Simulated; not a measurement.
## How much do the gradients of Sr3MgTa2O9 depend on the method?

Cell: a computed structure from the Materials Project (it need not be an observed phase), atoms as given.

Space group P-3m1 (No. 164); a = 5.7203, c = 7.0327 Å, γ = 120.00°.

```csv
site,Wyckoff,site symmetry,x,y,z
Sr1,1a,-3m.,0.0000,0.0000,0.0000
Sr2,2d,3m.,0.6667,0.3333,0.3263
Mg,1b,-3m.,0.0000,0.0000,0.5000
Ta,2d,3m.,0.6667,0.3333,0.8189
O7,3e,.2/m.,0.5000,0.0000,0.0000
O10,6i,.m.,0.8315,0.6630,0.6729
```

One atom of each set is listed.

First run. The numbers come from a DFT calculation (PBE, plane waves and PAW, scalar-relativistic, 420 eV cutoff, Γ-centred 5×5×4 k-points, Fermi–Dirac smearing 0.02 eV).

```csv
site,V_zz (10²¹ V/m²),η
Sr1,-1.13,0.00
Sr2,0.74,0.00
Mg,-0.17,0.00
Ta,4.63,0.00
O7,1.75,0.10
O10,-1.01,0.11
```

Second run. The same atoms and settings, except that the functional is r2SCAN and the cutoff is 500 eV.

**Question.** What does the second run give?

**Answer.** 

```csv
site,V_zz,η,change of V_zz
Sr1,-1.21,0.00,-0.08
Sr2,0.79,0.00,+0.05
Mg,-0.17,0.00,0.00
Ta,4.53,0.00,-0.10
O7,1.91,0.09,+0.16
O10,-0.89,0.16,+0.12
```

The largest change of V_zz is on O7, from 1.75 to 1.91. In per cent, |V_zz| changes by +7 to +8 on Sr, -2 on Ta, -12 to +9 on O (all sites that start above 0.5).

Without spin–orbit coupling the gradients at and beside Ta can be off by some per cent, at some sites by more. With these PAW files V_zz is typically within 2 to 3 % of all-electron values, but misses above 10 % occur on Ta.
For the first run: The largest force is 0.3 eV/Å, so the atoms aren't at the calculated equilibrium and relaxing them would move these values.
For the second run: At this cell the r2SCAN pressure is -6 GPa, so with r2SCAN the cell would shrink if it were relaxed. The entry's cell may itself be off. The largest force is 0.5 eV/Å, so the atoms aren't at the calculated equilibrium and relaxing them would move these values.

Of two timed runs behind this (inputs of 15 atoms), the shorter took 18 s of wall time and the longer 32 s, on one thread of Intel Xeon Platinum 8488C (Sapphire Rapids). Launch command: `dft run input.yaml --threads 1 --pin off --max-ram 2560MiB --backend cpu --events-out ev --progress --plain --runs-dir out`. The hosts were shared, and the program was a development build.
